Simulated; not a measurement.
# GaP: the band gap up the ladder of functionals

Aim: see whether the published phase of GaP (F-43m) has a gap and how its size depends on the level of theory: PBE, r2SCAN, HSE06, PBE+SOC, PBE0, LDA, G0W0, DDH-PBE0, HSE06+SOC, Hartree-Fock, r2SCANh.

Code: an electronic-structure code. PAW datasets, plane waves. Computed at 0 K without zero-point motion; spin polarisation is off.

**1. The system as given**

The cell was relaxed beforehand with r2SCAN.

The symmetry is F-43m (No. 216, cubic); conventional cell a = 5.451 Å, 20.24 Å³ an atom. Ga has 4 P at 2.36 Å; P has 4 Ga at 2.36 Å.

The structure in full:

```cif
data_structure
_symmetry_space_group_name_H-M 'F-43m'
_symmetry_Int_Tables_number 216
_cell_length_a 5.4508
_cell_length_b 5.4508
_cell_length_c 5.4508
_cell_angle_alpha 90.000
_cell_angle_beta 90.000
_cell_angle_gamma 90.000
_cell_volume 161.95
loop_
_atom_site_label
_atom_site_type_symbol
_atom_site_symmetry_multiplicity
_atom_site_Wyckoff_symbol
_atom_site_fract_x
_atom_site_fract_y
_atom_site_fract_z
_atom_site_occupancy
Ga1 Ga 4 a 0.00000 0.00000 0.00000 1
P1 P 4 d 0.25000 0.25000 0.75000 1
```

**2. Band structure with PBE**

input.yaml reads:

```yaml
crystal:
  lattice:
    - [0.0, 2.7254101929, 2.7254101929]
    - [2.7254101929, 0.0, 2.7254101929]
    - [2.7254101929, 2.7254101929, 0.0]
  atoms:
    - { symbol: Ga, position: [0.0, 0.0, 0.0] }
    - { symbol: P, position: [0.25, 0.25, 0.25] }
kpoints:
  mp_grid: { grid: [8, 8, 8] }
  band_path:
    path:
      - [[0.0, 0.0, 0.0], [-0.5, -0.5, -6.823966523876e-34], [-0.375, -0.375, 0.25]]
      - [[-0.375, -2.2209607364e-17, 0.375], [0.0, 0.0, 0.0], [-1.480640490933e-17, -1.480640490933e-17, 0.5], [-0.5, -0.25, 0.25], [-0.5, -0.5, -6.823966523876e-34]]
    npoints: 10
hamiltonian:
  xc: pbe
scf:
  occupations: { method: fermi_dirac, width: 0.02 }
  n_extra_bands: 4
output:
  forces: true
  stress: true
  eigenvalues: true
```

Launch:

```bash
> dft run input.yaml --threads 2 --pin off --max-ram 4608MiB --backend cpu --events-out ev --progress --plain --runs-dir out
```

Further steps of the session: r2SCAN at the same geometry; HSE06; Single point with PBE+SOC; Single point with PBE0; LDA at the same geometry; G0W0 on PBE; One-shot GW from PBE; Single point with DDH-PBE0; HSE06+SOC; Single point with Hartree-Fock; r2SCANh at the same geometry.

What does the calculation give? Wanted: for each run, gap; kind; from PBE.

The runs gave:

```
                     level  gap (eV)                       kind  from PBE (eV)
                       PBE      1.60  Γ to (-0.45, -0.45, 0.00)              0
                    r2SCAN      1.86  Γ to (-0.45, -0.45, 0.00)          +0.26
                     HSE06      2.26  Γ to (-0.45, -0.45, 0.00)          +0.66
                   PBE+SOC      1.58  Γ to (-0.45, -0.45, 0.00)          -0.02
                      PBE0      2.93  Γ to (-0.45, -0.45, 0.00)          +1.33
                       LDA      1.45  Γ to (-0.45, -0.45, 0.00)          -0.15
G0W0@PBE (120 empty bands)      2.03        PBE path plus shift          +0.43
G0W0@PBE (300 empty bands)      2.11        PBE path plus shift          +0.51
                  DDH-PBE0      2.10  Γ to (-0.45, -0.45, 0.00)          +0.50
                 HSE06+SOC      2.25  Γ to (-0.45, -0.45, 0.00)          +0.65
              Hartree-Fock      7.60                     Γ to X          +6.00
                   r2SCANh      2.33  Γ to (-0.45, -0.45, 0.00)          +0.73
```

Meshes: PBE 8×8×8, r2SCAN 8×8×8, HSE06 6×6×6, PBE+SOC 8×8×8, PBE0 6×6×6, LDA 8×8×8, DDH-PBE0 6×6×6, HSE06+SOC 4×4×4, Hartree-Fock 6×6×6, r2SCANh 6×6×6

**Reading.** LDA gives the least gap, 1.45 eV, and Hartree-Fock the largest, 7.60 eV. Against G0W0@PBE, PBE is short by 0.51 eV, at 76 % of it, and r2SCAN 88 %. PBE0 lies 0.67 eV above HSE06, which differs from it by screening the long-range exchange. Hartree-Fock lies above G0W0@PBE by 5.5 eV. Spin-orbit coupling changes the PBE gap by -0.02 eV, which is little. G0W0 here is at a finite number of bands, screening cutoff and k mesh, not at the basis limit. A measured gap is 2.34 eV (indirect; 10 K; quoted in “Stacking defects in GaP nanowires: Electronic structure and optical properties”, 2018, arxiv:1810.01194). The misses are: PBE -0.74, r2SCAN -0.48, HSE06 -0.08, PBE+SOC -0.76, PBE0 +0.59, LDA -0.89, G0W0@PBE (120 empty bands) -0.31, G0W0@PBE (300 empty bands) -0.23, DDH-PBE0 -0.24, HSE06+SOC -0.09, Hartree-Fock +5.26, r2SCANh -0.01 eV; r2SCANh comes nearest. The calculation is for fixed nuclei; the measurement holds lattice motion too.

**Sources of the measured values.**

From “Stacking defects in GaP nanowires: Electronic structure and optical properties”, 2018, arxiv:1810.01194, for a bulk crystal of GaP at 10 K: band gap 2.34 eV (indirect).

Time and hardware: 12 timed runs behind this (inputs of 2 atoms) took 1.3 to 70 s of wall time each (median 36 s), on 2 threads of Arm Neoverse V2. Among them: LDA single point, 1.3 s; PBE band structure, 1.7 s; r2SCAN single point, 2.5 s; PBE0 single point, 36 s; HSE06 single point, 36 s; r2SCANh single point, 55 s. This isn't a like-for-like benchmark. The hosts were shared, so the times are rough. The program was a development build.
